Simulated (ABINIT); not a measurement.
Crystal: NbPd2.

```xyz
3
Lattice="-1.4176 1.9723 4.2205 1.4176 -1.9723 4.2205 1.4176 1.9723 -4.2205" Properties=species:S:1:pos:R:3 pbc="T T T"
Pd    0.0000    0.0000    2.8144
Pd    0.0000    0.0000    5.6265
Nb    0.0000    0.0000    0.0000
```

The cell comes from a database or a generator and needn't be the stable form of this composition.

* Program: ABINIT 10.8.3 (patched build)
* Task: relaxation of cell and atoms
* Functional: LDA
* Potentials or basis: JTH PAW LDA v2.0
* Cutoff: 599 eV
* k mesh: 7 × 7 × 7
* Occupations: fermi-dirac, width 0.05 eV
* Spin: no spin polarisation

At the start: pressure -11.4 GPa; volume 15.73 Å³/atom.

Problem. Where does the relaxation end?

Solution. Over 7 steps the energy falls by 31.3 meV/atom and the volume is 14.90 Å³/atom (-5.3 %); space group Immm (No. 71, to 0.05 Å).

Step by step:
| step | energy change (eV) | largest force (eV/Å) | pressure (GPa) | volume (Å³) |
| --- | --- | --- | --- | --- |
| 1 | 0.0000 | 0.0455 | -11.38 | 47.20 |
| 2 | -0.0814 | 0.0052 | -4.42 | 45.58 |
| 3 | -0.0937 | 0.0213 | 0.42 | 44.62 |
| 4 | -0.0938 | 0.0167 | -0.02 | 44.70 |
| 5 | -0.0938 | 0.0142 | -0.05 | 44.70 |
| 6 | -0.0939 | 0.0017 | -0.06 | 44.70 |
| 7 | -0.0939 | 0.0022 | -0.01 | 44.69 |

Final structure:
```
Pd Nb
1.0
    -1.39117    1.94088    4.13795
     1.39117   -1.94088    4.13795
     1.39117    1.94088   -4.13795
Pd Nb
2 1
Direct
  0.33327 0.33327 0.00000
  0.66673 0.66673 0.00000
  0.00000 0.00000 0.00000
```

Caveat: the k mesh is coarse (spacing up to 0.39 Å⁻¹), so the values aren't converged.

Timing: the LDA cell relaxation behind this (3 atoms in its input) needed 10 min on 4 MPI ranks of Arm Neoverse V2. Command: `mpirun --bind-to none -np 4 abinit run.abi > log 2>&1`. The host was shared with other jobs, which can slow a run.
